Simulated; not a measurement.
## Notes on SO2

```
S O
1.0
    -6.05577    0.00000    0.00000
     0.00000   -2.96304    3.06280
     0.00000    2.96304    3.06280
S O
2 4
Direct
  0.00000 0.00000 0.00000
  0.50000 0.50000 0.50000
  0.86000 0.96800 0.26800
  0.14000 0.26800 0.96800
  0.64000 0.46800 0.76800
  0.36000 0.76800 0.46800
```

Method: PBEsol, no spin polarisation; PAW, plane waves to 420 eV, 4×6×6 Γ-centred mesh, gaussian occupations (width 0.0207 eV), atoms fixed.

**Stress.** The pressure is 4.8 GPa (compression positive), so with the atoms held at these fractions the cell would first expand; the forces are large, so a full relaxation may end otherwise.
**Band edges.** Within 0.7 eV of the edges, the states project mainly on O p (64 %) and S s (18 %) below the gap and on S p (53 %) and O p (44 %) above it.
**Electronic structure.** The gap is 2.74 eV, indirect (the least direct gap found is 3.39 eV).
**Forces.** The largest is on S1 (and as large on other atoms): 2.00 eV/Å, components (0.00, 0.00, -2.00). It makes 120° with the line to a nearest neighbour, O4 at 1.43 Å.

Origin: a database entry at a rescaled volume. Caveats: forces this large suggest misplaced atoms in the database entry; atoms or cell far from equilibrium.

Timing: the run behind this (6 atoms in its input) needed 80 s of wall time on one thread (processor not recorded). The program was a development build.
